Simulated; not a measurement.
**Cd2TeSe (R3m) under strain**

A 4-atom cell of Cd2TeSe (R3m) from a materials database, relaxed with r2SCAN in a plane-wave code. Space group R3m (No. 160), trigonal; conventional cell a = 4.491 Å, c = 21.990 Å, 32.00 Å³ an atom. Cd is surrounded by 1 Se at 2.65 Å and 3 Te at 2.80 Å; Cd is surrounded by 3 Se at 2.71 Å and 1 Te at 2.84 Å; Te is surrounded by 4 Cd at 2.80–2.84 Å; Se is surrounded by 4 Cd at 2.65–2.71 Å.

The axes x, y and z are those of this cell:
```yaml
crystal:
  lattice:
    - [2.24534, 1.29635, 7.33011]
    - [-2.24534, 1.29635, 7.33011]
    - [0.00000, -2.59269, 7.33011]
  atoms:
    - { symbol: Cd, position: [0.00526, 0.00526, 0.00526] }
    - { symbol: Cd, position: [0.49487, 0.49487, 0.49487] }
    - { symbol: Te, position: [0.62394, 0.62394, 0.62394] }
    - { symbol: Se, position: [0.12592, 0.12592, 0.12592] }
```

Unstrained: With r2SCAN the gap is 0.643 eV and direct, at Γ. HSE06 gives a direct gap of 1.035 eV at Γ. Meshes: r2SCAN 6×6×6, HSE06 4×4×4. Strains are changes of length per length. After each strain the atoms were relaxed again with r2SCAN within the symmetry that the strain leaves, so tilts or polar shifts that break it weren't tested; points keep the names that they have in the unstrained zone. Calculated for a static, non-magnetic cell.

Changes of the least gap in eV (an overlap counts as a negative gap):
```json
{"strain": "uniaxial -0.59 % along y", "volume change (%)": "-0.6", "space group": "Cm", "r2SCAN": "-0.011", "HSE06": "-0.009", "energy rise, r2SCAN (meV/atom)": "0.2"}
{"strain": "uniaxial +4.23 % along x", "volume change (%)": "+4.2", "space group": "Cm", "r2SCAN": "-0.105", "HSE06": "-0.120", "energy rise, r2SCAN (meV/atom)": "12.0"}
{"strain": "epitaxial +5.19 % in the xy plane, free normal strain -4.24 %", "volume change (%)": "+6.0", "space group": "R3m", "r2SCAN": "+0.034", "HSE06": "-0.006", "energy rise, r2SCAN (meV/atom)": "39.1"}
{"strain": "biaxial -5.13 % in x and y, z held", "volume change (%)": "-10.0", "space group": "R3m", "r2SCAN": "+0.010", "HSE06": "+0.026", "energy rise, r2SCAN (meV/atom)": "59.4"}
```

Uniaxial -0.59 % along y, other directions held. HSE06: the gap goes from 1.035 to 1.026 eV (-0.009 eV); with r2SCAN the top three valence levels at Γ, grouped 2+1 from the top over 299 meV, become 1+1+1 over 332 meV. Stress change with r2SCAN, compression positive: xx +0.21, yy +0.41, zz +0.19, yz +0.03 GPa.

Uniaxial +4.23 % along x, other directions held. HSE06: the gap goes from 1.035 to 0.915 eV (-0.120 eV); with r2SCAN the top three valence levels at Γ, grouped 2+1 from the top over 299 meV, become 1+1+1 over 267 meV. Stress change with r2SCAN, compression positive: xx -2.67, yy -1.28, zz -1.13, yz +0.24 GPa.

Epitaxial +5.19 % in the xy plane, free normal strain -4.24 %. HSE06: the gap goes from 1.035 to 1.029 eV (-0.006 eV); it turns from direct (Γ) to indirect ((-0.042, -0.005, 0.036) → Γ); least and direct gap lie within 0.04 eV, so its kind isn't settled; with r2SCAN the top three valence levels at Γ, grouped 2+1 from the top over 299 meV, become 1+2 over 23 meV. Stress change with r2SCAN, compression positive: xx -3.50, yy -3.50, zz +0.08 GPa.

Biaxial -5.13 % in x and y, z held. HSE06: the gap goes from 1.035 to 1.061 eV (+0.026 eV); with r2SCAN the top three valence levels at Γ, grouped 2+1 from the top over 299 meV, become 2+1 over 718 meV. Stress change with r2SCAN, compression positive: xx +6.54, yy +6.54, zz +4.53 GPa.

No spin-orbit coupling is included; it can move band edges with weight on the heavy atoms by tenths of an eV.

Where an edge lies off the special points, it is a point of the mesh or the k point where a search put PBE's edge or least direct gap, reused for the other functionals, whose own edges may lie a little apart.

Coordinates of k points refer to the reciprocal vectors of the primitive cell of the runs.

The splittings at Γ are without spin-orbit coupling, which regroups them where it is of like size or larger.

Wall time of the runs with 4 atoms in the input: r2SCAN single point (5 runs), 3.6 to 7.2 s each; HSE06 single point (5 runs), 44 to 60 s each. They ran on 4 threads of AMD EPYC 9R45 (Zen 5). Launch command: `dft run input.yaml --threads 4 --pin off --max-ram 4608MiB --backend cpu --events-out ev --progress --plain --runs-dir out`. The times give a sense of scale, and aren't a controlled comparison. The hosts were shared, and the program was a development build.
